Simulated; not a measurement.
Step by step: Na$_{3}$N, 15 steps of 3.0 fs from 800 K

All numbers below come from DFT, PBEsol, all-electron LAPW, scalar-relativistic.

Command: `dft run input.yaml --threads 2 --pin off --max-ram 6144MiB --backend cpu --events-out ev --progress --plain --runs-dir out` The run took 4.4 min on 2 threads of Arm Neoverse V1, with other jobs on the host, peak memory 0.44 GiB.

```yaml
crystal:
  lattice:
    - [4.725, 0.0, 0.0]
    - [0.0, 4.725, 0.0]
    - [0.0, 0.0, 4.725]
  atoms:
    - { symbol: Na, position: [0.5, 0.0, 0.0] }
    - { symbol: Na, position: [0.0, 0.5, 0.0] }
    - { symbol: Na, position: [0.0, 0.0, 0.5] }
    - { symbol: "N", position: [0.0, 0.0, 0.0] }
kpoints:
  mp_grid: { grid: [4, 4, 4] }
scf:
  occupations: { method: fermi_dirac, width: 0.08 }
hamiltonian:
  xc: pbesol
  pseudopotentials: { kind: all_electron, lapw: { basis_error: 0.001 } }
output:
  forces: true
  stress: true
md:
  timestep: 3.0
  n_steps: 15
  ensemble: nvt_langevin
  temperature: 800
  initial_velocities: maxwell_boltzmann
  seed: 439796
```

The cell comes from COD entry 4308277, which wasn't checked; take it as a given geometry.

Each frame lists Cartesian positions (Å) and forces (eV/Å). Free energies count from the first step, -14712.3022 eV.

Step 0 (t = 0.0 fs): E = 0.0 meV, T = 600 K

```
Na    2.3625    0.0000    0.0000     0.000   0.000   0.000
Na    0.0000    2.3625    0.0000     0.000   0.000   0.000
Na    0.0000    0.0000    2.3625     0.000   0.000   0.000
N     0.0000    0.0000    0.0000     0.000   0.000   0.000
```

Step 1 (t = 3.0 fs): E = +6.3 meV, T = 516 K

```
Na    2.3468   -0.0111   -0.0009     0.167   0.007   0.000
Na    0.0238    2.3691   -0.0030    -0.025  -0.078   0.001
Na   -0.0152    0.0141    2.3734     0.008  -0.014  -0.139
N     0.0205   -0.0124   -0.0209    -0.151   0.085   0.138
```

Step 2 (t = 6.0 fs): E = +26.6 meV, T = 638 K

```
Na    2.3306   -0.0228   -0.0018     0.345   0.018  -0.003
Na    0.0490    2.3788   -0.0094    -0.054  -0.174   0.002
Na   -0.0233    0.0289    2.3823     0.006  -0.025  -0.287
N     0.0401   -0.0249   -0.0464    -0.297   0.182   0.288
```

Step 3 (t = 9.0 fs): E = +63.6 meV, T = 755 K

```
Na    2.3119   -0.0396   -0.0087     0.549   0.035   0.003
Na    0.0762    2.3897   -0.0135    -0.088  -0.288   0.004
Na   -0.0316    0.0432    2.3919    -0.001  -0.032  -0.443
N     0.0601   -0.0386   -0.0711    -0.461   0.285   0.436
```

Step 4 (t = 12.0 fs): E = +108.8 meV, T = 521 K

```
Na    2.2948   -0.0577   -0.0219     0.738   0.058   0.022
Na    0.1038    2.4021   -0.0145    -0.123  -0.407   0.011
Na   -0.0412    0.0561    2.4030    -0.008  -0.033  -0.578
N     0.0760   -0.0500   -0.0868    -0.607   0.383   0.545
```

Step 5 (t = 15.0 fs): E = +146.6 meV, T = 345 K

```
Na    2.2836   -0.0720   -0.0312     0.864   0.076   0.044
Na    0.1286    2.4109   -0.0137    -0.155  -0.493   0.025
Na   -0.0496    0.0661    2.4179    -0.015  -0.033  -0.685
N     0.0840   -0.0572   -0.0908    -0.694   0.449   0.616
```

Step 6 (t = 18.0 fs): E = +171.8 meV, T = 195 K

```
Na    2.2767   -0.0873   -0.0348     0.926   0.092   0.063
Na    0.1466    2.4134   -0.0149    -0.180  -0.534   0.043
Na   -0.0557    0.0738    2.4341    -0.023  -0.033  -0.776
N     0.0847   -0.0617   -0.0887    -0.723   0.476   0.669
```

Step 7 (t = 21.0 fs): E = +184.5 meV, T = 191 K

```
Na    2.2722   -0.1035   -0.0356     0.936   0.106   0.078
Na    0.1588    2.4129   -0.0173    -0.200  -0.555   0.060
Na   -0.0592    0.0817    2.4471    -0.032  -0.036  -0.834
N     0.0789   -0.0652   -0.0835    -0.705   0.485   0.696
```

Step 8 (t = 24.0 fs): E = +182.2 meV, T = 281 K

```
Na    2.2713   -0.1207   -0.0325     0.895   0.118   0.091
Na    0.1696    2.4080   -0.0202    -0.218  -0.555   0.079
Na   -0.0640    0.0891    2.4592    -0.035  -0.046  -0.844
N     0.0678   -0.0698   -0.0696    -0.642   0.483   0.674
```

Step 9 (t = 27.0 fs): E = +169.7 meV, T = 257 K

```
Na    2.2766   -0.1370   -0.0276     0.822   0.124   0.102
Na    0.1815    2.3981   -0.0240    -0.231  -0.529   0.099
Na   -0.0690    0.0958    2.4684    -0.031  -0.062  -0.815
N     0.0580   -0.0757   -0.0512    -0.560   0.467   0.614
```

Step 10 (t = 30.0 fs): E = +148.7 meV, T = 421 K

```
Na    2.2869   -0.1515   -0.0242     0.719   0.124   0.114
Na    0.1972    2.3831   -0.0253    -0.244  -0.476   0.115
Na   -0.0731    0.1014    2.4735    -0.025  -0.085  -0.745
N     0.0468   -0.0829   -0.0288    -0.450   0.437   0.516
```

Step 11 (t = 33.0 fs): E = +123.0 meV, T = 401 K

```
Na    2.2998   -0.1640   -0.0236     0.583   0.124   0.129
Na    0.2144    2.3673   -0.0253    -0.262  -0.394   0.132
Na   -0.0777    0.1063    2.4759    -0.018  -0.107  -0.645
N     0.0297   -0.0843   -0.0009    -0.302   0.377   0.384
```

Step 12 (t = 36.0 fs): E = +103.4 meV, T = 336 K

```
Na    2.3124   -0.1724   -0.0233     0.439   0.129   0.145
Na    0.2315    2.3563   -0.0279    -0.284  -0.307   0.150
Na   -0.0803    0.1098    2.4756    -0.019  -0.118  -0.545
N     0.0081   -0.0776    0.0260    -0.136   0.297   0.250
```

Step 13 (t = 39.0 fs): E = +95.0 meV, T = 360 K

```
Na    2.3209   -0.1789   -0.0212     0.314   0.132   0.155
Na    0.2478    2.3446   -0.0319    -0.315  -0.204   0.165
Na   -0.0763    0.1148    2.4737    -0.034  -0.129  -0.462
N    -0.0179   -0.0670    0.0469     0.035   0.201   0.142
```

Step 14 (t = 42.0 fs): E = +96.7 meV, T = 288 K

```
Na    2.3268   -0.1870   -0.0196     0.199   0.134   0.160
Na    0.2588    2.3316   -0.0338    -0.344  -0.101   0.176
Na   -0.0675    0.1228    2.4708    -0.059  -0.142  -0.390
N    -0.0458   -0.0566    0.0633     0.203   0.109   0.053
```

Step 15 (t = 45.0 fs): E = +107.2 meV, T = 295 K

```
Na    2.3310   -0.1955   -0.0173     0.074   0.134   0.163
Na    0.2640    2.3197   -0.0329    -0.368  -0.018   0.183
Na   -0.0611    0.1297    2.4694    -0.083  -0.154  -0.333
N    -0.0777   -0.0486    0.0767     0.376   0.038  -0.013
```

**Question.** What is the mean temperature over the last 8 frames?

**Answer.** 330 K; so short a run of so small a cell isn't equilibrated.
